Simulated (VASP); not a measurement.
# CuCl2 (I4/mmm) in VASP: notebook

Aim: see how the results for CuCl2 move with the level of theory and the settings. Levels: revPBE+D4, PBE+ULG+U, optB86b-vdW. Tasks: density of states, electric field gradients, optical spectrum.

Program: VASP 6.6.1. These are calculated values, not measurements. Logs are shortened: lines on timing, memory, paths and dates and some standing lists are left out, and cuts for length are marked.

## 1. Starting point

It takes space group I4/mmm (No. 139, tetragonal). Conventional cell: a = 4.510 Å, b = 4.510 Å, c = 13.720 Å, α = 90.00°, β = 90.00°, γ = 90.00°. Cu (site symmetry 4/mmm) is surrounded by 4 Cl at 2.25 Å. Cl (site symmetry mmm) is surrounded by 2 Cu at 2.25 Å.

Measurements of this composition are mostly on another form, of space group No. 12.

## 2. Density of states, revPBE+D4

File run.py:

```python
from ase.calculators.vasp import Vasp
from ase.dft.dos import DOS
from ase.io import read

atoms = read('CuCl2.xyz')
calc = Vasp(
    directory='calc',
    xc='revpbe',
    pp='PBE',
    setups='recommended',
    prec='Accurate',
    encut=520,
    ediff=1e-06,
    ismear=0,
    sigma=0.2,
    lreal=False,
    lasph=True,
    nelm=60,
    algo='Fast',
    isif=2,
    lwave=False,
    lcharg=False,
    lmaxmix=4,
    ivdw=13,
    lorbit=10,
    kpts=[8, 8, 8],
    gamma=True,
    nbands=20,
)
atoms.calc = calc

print('energy (eV):', atoms.get_potential_energy())
print('free energy (eV):', atoms.get_potential_energy(force_consistent=True))
print('forces (eV/A):')
print(atoms.get_forces())
print('stress (eV/A^3, Voigt):', atoms.get_stress())
print('Fermi level (eV):', calc.get_fermi_level())
dos = DOS(calc, width=0.1, window=(-10, 10), npts=201)
print('E - E_F (eV), DOS (1/eV)')
for e, g in zip(dos.get_energies(), dos.get_dos()):
    print(f'{e:8.3f} {g:10.4f}')
```

File CuCl2.xyz:

```xyz
3
Lattice="-2.2548590000 2.2548590000 6.8599030000 2.2548590000 -2.2548590000 6.8599030000 2.2548590000 2.2548590000 -6.8599030000" Properties=species:S:1:pos:R:3 pbc="T T T"
Cu     0.0000000000      0.0000000000      0.0000000000
Cl     2.2548590000      0.0000000000      0.0000000000
Cl     0.0000000000      2.2548590000      0.0000000000
```

Potentials or basis: VASP PAW PBE potentials, release 64 (Cu, Cl).

The run is started by

```
$ python run.py
```

The program printed:

```text
energy (eV): -8.413972700000002
free energy (eV): -8.43141349
forces (eV/A):
[[ 0.  0.  0.]
 [-0.  0. -0.]
 [-0. -0.  0.]]
stress (eV/A^3, Voigt): [-0.00296363 -0.00296363  0.0009288  -0.         -0.         -0.        ]
Fermi level (eV): -2.92300887
E - E_F (eV), DOS (1/eV)
 -10.000     0.0000
  -9.900     0.0000
  -9.800     0.0000
  -9.700     0.0000
  -9.600     0.0000
  -9.500     0.0000
[... 193 lines left out ...]
   9.900     2.3470
  10.000     2.4666
```

It took 5.2 min on 1 thread of AMD EPYC 9R45 (Zen 5), shared host; peak memory 0.48 GiB.

What came out:

```yaml
Free_energy: -8.4314 eV
Pressure: 0.3 GPa
Band_gap_on_the_k_mesh: none (metal or under the smearing width)
Valence_electrons_inside_the_program's_atomic_spheres: Cu 9.81; Cl 5.11
Dispersion_energy_per_atom: -0.249 eV
```

Stress tensor (GPa, compression positive):
```
 0.47  0.00  0.00
 0.00  0.47  0.00
 0.00  0.00 -0.15
```

States per cell in windows of 0.5 eV (zero at the Fermi level; states under -8 eV left out):
| from (eV) | total | Cu1_d | Cl2_p | Cl3_p | Cu1_s | Cu1_p | Cl2_s |
| --- | --- | --- | --- | --- | --- | --- | --- |
| -8.0 | 0.00 | 0.00 | 0.00 | 0.00 | 0.00 | 0.00 | 0.00 |
| -7.5 | 0.00 | 0.00 | 0.00 | 0.00 | 0.00 | 0.00 | 0.00 |
| -7.0 | 0.00 | 0.00 | 0.00 | 0.00 | 0.00 | 0.00 | 0.00 |
| -6.5 | 0.02 | 0.00 | 0.00 | 0.00 | 0.00 | 0.00 | 0.00 |
| -6.0 | 0.27 | 0.02 | 0.06 | 0.06 | 0.05 | 0.00 | 0.00 |
| -5.5 | 0.57 | 0.08 | 0.13 | 0.13 | 0.07 | 0.01 | 0.00 |
| -5.0 | 0.69 | 0.13 | 0.15 | 0.15 | 0.06 | 0.02 | 0.00 |
| -4.5 | 0.97 | 0.32 | 0.20 | 0.20 | 0.02 | 0.04 | 0.00 |
| -4.0 | 1.57 | 0.32 | 0.37 | 0.37 | 0.01 | 0.09 | 0.00 |
| -3.5 | 0.75 | 0.21 | 0.15 | 0.15 | 0.00 | 0.02 | 0.00 |
| -3.0 | 1.61 | 0.69 | 0.26 | 0.26 | 0.00 | 0.01 | 0.00 |
| -2.5 | 2.51 | 1.08 | 0.40 | 0.40 | 0.00 | 0.01 | 0.00 |
| -2.0 | 1.89 | 1.03 | 0.25 | 0.25 | 0.00 | 0.01 | 0.00 |
| -1.5 | 3.88 | 2.65 | 0.33 | 0.33 | 0.03 | 0.01 | 0.01 |
| -1.0 | 3.61 | 1.61 | 0.65 | 0.65 | 0.03 | 0.01 | 0.01 |
| -0.5 | 2.60 | 1.01 | 0.54 | 0.54 | 0.02 | 0.01 | 0.01 |
| 0.0 | 0.37 | 0.10 | 0.10 | 0.10 | 0.00 | 0.01 | 0.00 |
| 0.5 | 0.37 | 0.17 | 0.07 | 0.07 | 0.00 | 0.01 | 0.00 |
| 1.0 | 0.14 | 0.07 | 0.03 | 0.03 | 0.00 | 0.00 | 0.00 |
| 1.5 | 0.14 | 0.07 | 0.03 | 0.03 | 0.00 | 0.00 | 0.00 |
| 2.0 | 0.01 | 0.00 | 0.00 | 0.00 | 0.00 | 0.00 | 0.00 |
| 2.5 | 0.00 | 0.00 | 0.00 | 0.00 | 0.00 | 0.00 | 0.00 |
| 3.0 | 0.04 | 0.00 | 0.00 | 0.00 | 0.02 | 0.00 | 0.00 |
| 3.5 | 0.18 | 0.00 | 0.00 | 0.00 | 0.07 | 0.00 | 0.01 |
| 4.0 | 0.08 | 0.00 | 0.00 | 0.00 | 0.03 | 0.00 | 0.00 |
| 4.5 | 0.32 | 0.01 | 0.02 | 0.02 | 0.09 | 0.01 | 0.01 |
| 5.0 | 0.19 | 0.00 | 0.01 | 0.01 | 0.03 | 0.02 | 0.00 |
| 5.5 | 0.86 | 0.02 | 0.03 | 0.03 | 0.06 | 0.08 | 0.01 |
| 6.0 | 1.45 | 0.02 | 0.06 | 0.06 | 0.09 | 0.12 | 0.01 |
| 6.5 | 0.67 | 0.02 | 0.04 | 0.04 | 0.06 | 0.05 | 0.01 |
| 7.0 | 0.60 | 0.01 | 0.02 | 0.02 | 0.04 | 0.05 | 0.00 |
| 7.5 | 1.05 | 0.01 | 0.03 | 0.03 | 0.05 | 0.07 | 0.01 |

Caveat: the PAW data sets were made with another functional, which shifts forces and pressure a little; an odd number of electrons without spin polarisation forces a metal; a magnetic or distorted state may lie lower; the run has no spin polarisation; semilocal functionals often make such compounds metallic where correlation or magnetic order opens a gap, which also shifts bond lengths; pairwise dispersion overbinds metals, which lowers pressure and volume. With open d or f shells a metallic result of revPBE can be an artefact of self-interaction; +U or a hybrid may open a gap.

## 3. Electric field gradients, PBE+ULG+U (volume scaled by 0.88)

File INCAR:

```
ALGO = Fast ; EDIFF = 1E-8
ENCUT = 520 ; GGA = PE
ISIF = 2 ; ISMEAR = 0
IVDW = 3 ; LASPH = T
LCHARG = F ; LDAU = T
LDAUJ = 0 0 ; LDAUL = 2 -1
LDAUPRINT = 1 ; LDAUTYPE = 2
LDAUU = 3 0 ; LEFG = T
LMAXMIX = 4 ; LREAL = F
LWAVE = F ; NELM = 80
PREC = Accurate ; SIGMA = 0.05
```

File KPOINTS:

```
k-points
0
Gamma
  8 8 8
```

File POSCAR:

```
CuCl2
7.2493
   -0.298069501538      0.298069501538      0.906809635454
    0.298069501538     -0.298069501538      0.906809635454
    0.298069501538      0.298069501538     -0.906809635454
Cu Cl
1 2
Direct
    0.0000000000      0.0000000000      0.0000000000
    0.0000000000      0.5000000000      0.5000000000
    0.5000000000      0.0000000000      0.5000000000
```

Potentials or basis: VASP PAW PBE potentials, release 64 (Cu, Cl).

The run is started by

```
$ cat potpaw_PBE.64/Cu/POTCAR potpaw_PBE.64/Cl/POTCAR > POTCAR
$ mpirun -np 1 vasp_std > vasp.out
```

OUTCAR:

```text
EDIFF = 1E-8
   ENCUT = 520
   GGA = PE
   ISIF = 2
   ISMEAR = 0
   IVDW = 3
   LASPH = T
   LREAL = F
   NELM = 80
   PREC = Accurate
  IVDW =   3

 ion  position               nearest neighbor table
   1  0.000  0.000  0.000-   2 2.16   3 2.16   2 2.16   3 2.16
   2  0.000  0.500  0.500-   1 2.16   1 2.16
   3  0.500  0.000  0.500-   1 2.16   1 2.16

  LATTYP: Found a body centered tetragonal cell.
 ALAT       =     4.3215904750
 C/A-ratio  =     3.0422758141

  Lattice vectors:

 A1 = (  -2.1607952375,   2.1607952375,   6.5737350903)
 A2 = (   2.1607952375,  -2.1607952375,   6.5737350903)
 A3 = (   2.1607952375,   2.1607952375,  -6.5737350903)

Analysis of symmetry for initial positions (statically):
=====================================================================
 Subroutine PRICEL returns:
 Original cell was already a primitive cell.

 Routine SETGRP: Setting up the symmetry group for a
 body centered tetragonal supercell.

 Subroutine GETGRP returns: Found 16 space group operations
 (whereof 16 operations were pure point group operations)
 out of a pool of 16 trial point group operations.

The static configuration has the point symmetry D_4h.

Analysis of symmetry for dynamics (positions and initial velocities):
=====================================================================
 Subroutine PRICEL returns:
 Original cell was already a primitive cell.

 Routine SETGRP: Setting up the symmetry group for a
 body centered tetragonal supercell.

 Subroutine GETGRP returns: Found 16 space group operations
 (whereof 16 operations were pure point group operations)
 out of a pool of 16 trial point group operations.

The dynamic configuration has the point symmetry D_4h.

 Subroutine INISYM returns: Found 16 space group operations
 (whereof 16 operations are pure point group operations),
 and found     1 'primitive' translations

----------------------------------------------------------------------------------------

                                     Primitive cell

  volume of cell :     122.7720

  direct lattice vectors                    reciprocal lattice vectors
    -2.160795237  2.160795237  6.573735090     0.000000000  0.231396289  0.076060260
     2.160795237 -2.160795237  6.573735090     0.231396289  0.000000000  0.076060260
     2.160795237  2.160795237 -6.573735090     0.231396289  0.231396289  0.000000000

  length of vectors
     7.249280320  7.249280320  7.249280320     0.243576283  0.243576283  0.327243771

  position of ions in fractional coordinates (direct lattice)
     0.000000000  0.000000000  0.000000000
     0.000000000  0.500000000  0.500000000
     0.500000000  0.000000000  0.500000000

  ion indices of the primitive-cell ions
   primitive index   ion index
                 1           1
[... 144 lines left out ...]
  o =  0.9626  v =  0.0000  0.0000  0.0000  0.0000  0.0000  0.0000 -0.5613 -0.0000  0.8276  0.0000      0.0000  0.0000  0.0000  0.0000  0.0000  0.0000  0.0000  0.0000  0.0000  0.0000
  o =  0.9626  v =  0.0000 -0.5613 -0.0000  0.8276  0.0000  0.0000  0.0000  0.0000  0.0000  0.0000      0.0000  0.0000  0.0000  0.0000  0.0000  0.0000  0.0000  0.0000  0.0000  0.0000
  o =  0.9626  v =  0.0000  0.0000  0.0000  0.0000  0.0000  0.0000  0.8276 -0.0000  0.5613 -0.0000      0.0000  0.0000  0.0000  0.0000  0.0000  0.0000  0.0000  0.0000  0.0000  0.0000
  o =  0.9626  v =  0.0000  0.8276 -0.0000  0.5613 -0.0000  0.0000  0.0000  0.0000  0.0000  0.0000      0.0000  0.0000  0.0000  0.0000  0.0000  0.0000  0.0000  0.0000  0.0000  0.0000
  o =  0.9649  v =  1.0000  0.0000  0.0000  0.0000  0.0000  0.0000  0.0000  0.0000  0.0000  0.0000      0.0000  0.0000  0.0000  0.0000  0.0000  0.0000  0.0000  0.0000  0.0000  0.0000
  o =  0.9649  v =  0.0000  0.0000  0.0000  0.0000  0.0000  1.0000  0.0000  0.0000  0.0000  0.0000      0.0000  0.0000  0.0000  0.0000  0.0000  0.0000  0.0000  0.0000  0.0000  0.0000

 number of electron      24.9999999 magnetization

 Free energy of the ion-electron system (eV)
  ---------------------------------------------------
  ext. energy  EPLUGINS =         0.00000000
  ---------------------------------------------------
  free energy    TOTEN  =        -7.18818821 eV

  energy without entropy =       -7.18468303  energy(sigma->0) =       -7.18643562

 E-fermi :  -2.3978     XC(G=0):  -5.6686

 val. band max:       -2.4235885183   @ k =  -0.3750   0.3750   0.0000
 cond. band min:      -2.2351196528   @ k =   0.3750   0.2500   0.1250
 fundamental gap:      0.1884688656
 Fermi energy:        -2.3977591654

 k-point     1 :       0.0000    0.0000    0.0000
  band No.  band energies     occupation
      1     -17.5876      2.00000
      2     -16.1413      2.00000
      3      -6.6358      2.00000
      4      -6.6358      2.00000
      5      -5.3839      2.00000
      6      -5.1845      2.00000
[... 433 lines left out ...]
      3      -8.4719      2.00000
      4      -7.1391      2.00000
      5      -6.7406      2.00000
      6      -5.7367      2.00000
[... 8 lines left out ...]
     15       4.9288      0.00000
     16       5.8426      0.00000

 [... further k-points ...]

------------------------ aborting loop because EDIFF is reached ----------------------------------------

  ULGs method for vdW energy calculation

  Number of pair interactions contributing to vdW energy:   25550

  Edisp (eV):   -0.11918

  FORCE on cell =-STRESS in cart. coord.  units (eV):
  Direction    XX          YY          ZZ          XY          YZ          ZX
  --------------------------------------------------------------------------------------
  -------------------------------------------------------------------------------------
  Total       4.38727     4.38727    -0.08113     0.00000     0.00000     0.00000
  in kB      57.25396    57.25396    -1.05880     0.00000     0.00000     0.00000
  external pressure =       37.82 kB  Pullay stress =        0.00 kB

 VOLUME and BASIS-vectors are now :
 -----------------------------------------------------------------------------
  energy-cutoff  :      520.00
  volume of cell :      122.77
      direct lattice vectors                 reciprocal lattice vectors
    -2.160795237  2.160795237  6.573735090     0.000000000  0.231396289  0.076060260
     2.160795237 -2.160795237  6.573735090     0.231396289  0.000000000  0.076060260
     2.160795237  2.160795237 -6.573735090     0.231396289  0.231396289  0.000000000

 POSITION                                       TOTAL-FORCE (eV/Angst)
 -----------------------------------------------------------------------------------
      0.00000      0.00000      0.00000        -0.000000      0.000000      0.000000
      2.16080      0.00000      0.00000         0.000000     -0.000000      0.000000
      0.00000      2.16080      0.00000         0.000000     -0.000000     -0.000000
 -----------------------------------------------------------------------------------
    total drift:                                0.000000     -0.000000     -0.000000

  FREE ENERGIE OF THE ION-ELECTRON SYSTEM (eV)
  ---------------------------------------------------
  free  energy   TOTEN  =        -7.3073686211 eV

  energy  without entropy=       -7.3038634430  energy(sigma->0) =       -7.30561603

 Electric field gradients (V/A^2)
---------------------------------------------------------------------
 ion       V_xx      V_yy      V_zz      V_xy      V_xz      V_yz
---------------------------------------------------------------------
   1      10.852    10.852   -21.703    -0.000     0.002     0.002
   2     223.818   -96.206  -127.612    -0.000    -0.000    -0.000
   3     -96.206   223.818  -127.612    -0.000    -0.000    -0.000
---------------------------------------------------------------------

 Electric field gradients after diagonalization (V/A^2)
 (convention: |V_zz| > |V_xx| > |V_yy|)
----------------------------------------------------------------------
 ion       V_xx      V_yy      V_zz     asymmetry (V_yy - V_xx)/ V_zz
----------------------------------------------------------------------
   1      10.852    10.852   -21.703       0.000
   2    -127.612   -96.206   223.818       0.140
   3    -127.612   -96.206   223.818       0.140
----------------------------------------------------------------------

           NMR quadrupolar parameters

 Cq : quadrupolar parameter    Cq=e*Q*V_zz/h
 eta: asymmetry parameters     (V_yy - V_xx)/ V_zz
 Q  : nuclear electric quadrupole moment in mb (millibarn)
----------------------------------------------------------------------
 ion       Cq(MHz)       eta       Q (mb)
----------------------------------------------------------------------
   1      -0.052       0.000       1.000
   2       0.541       0.140       1.000
   3       0.541       0.140       1.000
----------------------------------------------------------------------
```

Run time: 5.1 min. Hardware: 1 thread of AMD EPYC 9R45 (Zen 5), shared host; peak memory 0.41 GiB.

Results:

- Free energy: -7.3074 eV
- Pressure: 3.8 GPa
- Band gap on the k mesh: none (metal or under the smearing width)
- Dispersion energy per atom: -0.040 eV

Levels at points of the mesh, in eV from the Fermi level:
```
           k point  band 10  band 11  band 12  band 13  band 14  band 15  band 16
(0.00, 0.00, 0.00)    -2.04    -1.12    -0.69    -0.69     3.75     5.58     8.33
(0.50, 0.00, 0.00)    -1.92    -0.72    -0.72    -0.63     6.54     6.92     8.09
(0.50, 0.50, 0.00)    -0.67    -0.67     0.35     2.41     5.25     8.19     8.52
(0.50, 0.50, 0.50)    -2.04    -1.12    -0.69    -0.69     3.92     5.97     7.28
```

Electric field gradients, principal values (V/Å²):
```
atom      Vxx       Vyy      Vzz
1 Cu   10.852    10.852  -21.703
2 Cl  -96.206  -127.612  223.818
3 Cl  -96.206  -127.612  223.818
```

Eigenvalues of the final occupation matrices:
| site | spin | trace | eigenvalues |
| --- | --- | --- | --- |
| site 1 d | 1 | 4.66 | 0.82 0.95 0.96 0.96 0.96 |
| site 1 d | 2 | 4.66 | 0.82 0.95 0.96 0.96 0.96 |

Caveat: atom-pairwise D2, TS and ULG terms overbind metals; an odd number of electrons without spin polarisation forces a metal; a magnetic or distorted state may lie lower; the run has no spin polarisation; U without spin polarisation on a metal has little footing; pairwise dispersion overbinds metals, which lowers pressure and volume.

(Part 1 of 2 ends here.)
